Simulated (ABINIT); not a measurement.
Crystal: CeO2.

```xyz
3
Lattice="0.0000 2.7037 2.7037 2.7037 0.0000 2.7037 2.7037 2.7037 0.0000" Properties=species:S:1:pos:R:3 pbc="T T T"
Ce    0.0000    0.0000    0.0000
O     4.0555    4.0555    4.0555
O     1.3518    1.3518    1.3518
```

Base run:

- Program: ABINIT 10.8.3 (patched build)
- Functional: PBEsol
- Potentials or basis: JTH PAW PBE v2.0
- Cutoff: 680 eV
- k mesh: 7 × 7 × 7
- Occupations: fermi-dirac, width 0.05 eV
- Spin: collinear spin, ferromagnetic start
- Starting moments: [1.0, 0.0, 0.0] μB

Its results: band gap on the k mesh 1.98 eV, indirect (least direct gap 2.04 eV); pressure 2.0 GPa; net moment 0.00 μB per cell.

Question: After a change of settings the same cell gave: band gap on the k mesh 1.98 eV, indirect (least direct gap 2.03 eV); pressure 8.8 GPa; net moment 0.00 μB per cell. Which change was it?
A. functional from PBEsol to LDA; potentials or basis from JTH PAW PBE v2.0 to JTH PAW LDA v2.0
B. functional from PBEsol to PBE
C. k mesh from 7 × 7 × 7 to 4 × 4 × 4
D. k mesh from 7 × 7 × 7 to 5 × 5 × 5

Answer: B.

PBE binds less tightly than PBEsol, so the same cell stands under more pressure.

Caveats: the magnetic or orbital state may not be the lowest; small starting moments can end in a higher magnetic state in this program; spin-orbit coupling is left out, which moves the levels of the heavy elements; an odd mesh through Γ misses points on the zone boundary, where band edges often lie; without U or exact exchange the f levels are misplaced, which can shift volumes; the PAW data sets were made with another functional, which shifts forces and pressure a little (some runs).

Wall-clock times with 3 atoms in the input: PBE single point (3 runs), 92 s to 3.4 min each; PBEsol single point (3 runs), 2.5 to 4.6 min each; LDA single point, 3.3 min. They ran on one thread of Arm Neoverse V1. Launch command: `abinit run.abi > log 2>&1`. The times give a sense of scale, and aren't a controlled comparison. The hosts were shared with other jobs.
